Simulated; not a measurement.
## Au: what changed settings do

The reference input for the program (plane-wave DFT with PAW):

```yaml
crystal:
  lattice:
    - [1.411309965, -2.555933025, 0.0]
    - [1.411309965, 2.555933025, 0.0]
    - [0.0, 0.0, 4.89316961]
  atoms:
    - { symbol: Au, position: [0.66532797, 0.33467203, 0.25] }
    - { symbol: Au, position: [0.33467203, 0.66532797, 0.75] }
basis:
  ecutwfc: 420
kpoints:
  mp_grid: { grid: [6, 6, 4] }
hamiltonian:
  xc: pbe
scf:
  occupations: { method: gaussian, width: 0.1 }
output:
  forces: true
  stress: true
  eigenvalues: true
```

Command:

```bash
dft run input.yaml --threads 1 --pin off --max-ram 1331MiB --backend cpu --events-out ev --progress --plain --runs-dir out
```

The run converges in 6 SCF iterations on 39 irreducible k-points: pressure 3.38 GPa, largest force 0.027 eV/Å, no gap.

These settings were drawn at random to show what each does; none of the numbers is a converged property of the crystal. Each trial's input is given as a difference from the reference's; energies are extrapolated to zero smearing where there is one, and pressure is positive in compression. Charged cells sit in a uniform background, and their pressures hang on that convention.

Trial 1 (volume scaled):

```diff
 crystal:
   lattice:
-    - [1.411309965, -2.555933025, 0.0]
-    - [1.411309965, 2.555933025, 0.0]
-    - [0.0, 0.0, 4.89316961]
+    - [1.3310970725, -2.4106645964, 0.0]
+    - [1.3310970725, 2.4106645964, 0.0]
+    - [0.0, 0.0, 4.6150625339]
 hamiltonian:
-  xc: pbe
+  xc: pbesol
 scf:
+  algorithm: direct_min
+  max_iter: 67
```

The run converges in 4 SCF iterations on 39 irreducible k-points: pressure 36.78 GPa, largest force 0.109 eV/Å, no gap.

Trial 2:

```diff
-basis:
-  ecutwfc: 420
+basis: {}
 kpoints:
-  mp_grid: { grid: [6, 6, 4] }
+  mp_grid: { grid: [2, 2, 1], shift: [0, 0, 0.5] }
 hamiltonian:
-  xc: pbe
+  xc: r2scan
+  pseudopotentials: { kind: nc }
```

The run converges in 7 SCF iterations on 3 irreducible k-points: at 1034 eV, the cutoff that these potentials take when none is typed, pressure 22.78 GPa, largest force 1.753 eV/Å, no gap.

Trial 3:

```diff
+total_charge: -1
-basis:
-  ecutwfc: 420
+basis: {}
 kpoints:
-  mp_grid: { grid: [6, 6, 4] }
+  mp_grid: { grid: [2, 2, 1], shift: [0, 0, 0.5] }
 scf:
-  occupations: { method: gaussian, width: 0.1 }
+  occupations: { method: fermi_dirac, width: "100 K" }
+  n_extra_bands: 20
```

The run converges in 8 SCF iterations on 3 irreducible k-points: pressure 27.98 GPa (with the neutralising background of the charged cell), largest force 1.027 eV/Å, no gap.

Trial 4:

```diff
 crystal:
   atoms:
-    - { symbol: Au, position: [0.33467203, 0.66532797, 0.75] }
+    - { symbol: Au, position: [0.33467203, 0.66532797, 0.75], spin: -2.0 }
 kpoints:
-  mp_grid: { grid: [6, 6, 4] }
+  mp_grid: { grid: [2, 2, 1], shift: [0.25, 0.25, 0.25] }
 hamiltonian:
+  hubbard: { sites: [{ site: 4, l: d, u_eff: 3.0 }] }
 scf:
+  lower_state_search: "off"
+  max_iter: 63
 output:
+  populations: true
+magnetization:
+  spin_polarized: true
```

The program refuses the input:

```text
Error: invalid value for `hamiltonian.hubbard.sites[].site`: index 4 out of range (n_sites = 2)
```

Next try, with these keys changed back:

```diff
 hamiltonian:
-  hubbard: { sites: [{ site: 4, l: d, u_eff: 3.0 }] }
```

The run converges in 15 SCF iterations on 3 irreducible k-points: energy 542 meV per atom below the reference, pressure -3.76 GPa, largest force 0.166 eV/Å, gap on the sampled k-points 1.17 eV (the reference is a metal, so it comes from the sampling or the changed settings), cell moment 0.00 μB. It warns that the count of filled bands differs between k-points; that the starting moments were lost; that the mesh lowers the symmetry.

Trial 5:

```diff
-basis:
-  ecutwfc: 420
+basis: {}
 scf:
+  algorithm: all
+  max_iter: 3
```

The program refuses the input:

```text
Error: YAML parse error: error: line 16 column 14: unknown variant `all`, expected one of auto, density_mixing, direct_min
```

Next try, with these keys changed back:

```diff
 scf:
-  algorithm: all
```

The run stops unconverged after 3 SCF iterations:

```text
Error: did not converge after 3 iterations: dr2 = 1.45e-5 (threshold 1.00e-7), under the density mixer `msr1`, which `scf.mixing.algorithm: auto` chose by the deck's other keys (type `scf.mixing.algorithm: msr1` to keep it); raise `scf.max_iter`, which need not help a stalled SCF …
```

Next try, with these keys changed back:

```diff
 scf:
-  max_iter: 3
+  max_iter: 80
```

The run converges in 6 SCF iterations on 39 irreducible k-points: the reference's energy to 0.01 meV per atom, pressure 3.38 GPa, largest force 0.027 eV/Å, no gap.

Trial 6:

```diff
 basis:
+  xc_grid: 1
 hamiltonian:
-  xc: pbe
+  xc: pbesol
 scf:
-  occupations: { method: gaussian, width: 0.1 }
+  occupations: { method: fermi_dirac, width: "100 K" }
+  max_iter: 60
```

The run converges in 6 SCF iterations on 39 irreducible k-points: pressure -5.00 GPa, largest force 0.022 eV/Å, no gap.

Trial 7:

```diff
 basis:
-  ecutwfc: 420
+  ecutwfc: 500
 hamiltonian:
-  xc: pbe
+  xc: r2scan
```

The run converges in 7 SCF iterations on 39 irreducible k-points: pressure 0.16 GPa, largest force 0.002 eV/Å, no gap.

Trial 8:

```diff
 crystal:
+  symmetry: { detect: true }
 basis:
+  ecutrho_ratio: 3
 kpoints:
-  mp_grid: { grid: [6, 6, 4] }
+  mp_grid: { grid: [7, 1, 1] }
 scf:
+  max_iter: 80
+  convergence: { dr2_threshold: "1e-9 eV" }
```

The run converges in 7 SCF iterations on 4 irreducible k-points: energy 1.71 eV per atom below the reference, pressure -10.96 GPa, largest force 1.728 eV/Å, no gap. It warns that the density cutoff lies under the recommended one; that the SCF threshold is loose for the stress; that the mesh lowers the symmetry.

Time and hardware: 10 of the runs behind this (inputs of 2 atoms; 1 unconverged or failed) lasted 1.8 to 9.6 s of wall time each (median 4.3 s), on one thread (processor not recorded). Among them: PBE single point (5 runs), 1.8 to 4.3 s each; PBEsol single point (2 runs), 4.3 to 8.6 s each; r2SCAN single point (2 runs), 7.1 to 9.6 s each. This isn't a like-for-like benchmark. The program was a development build.
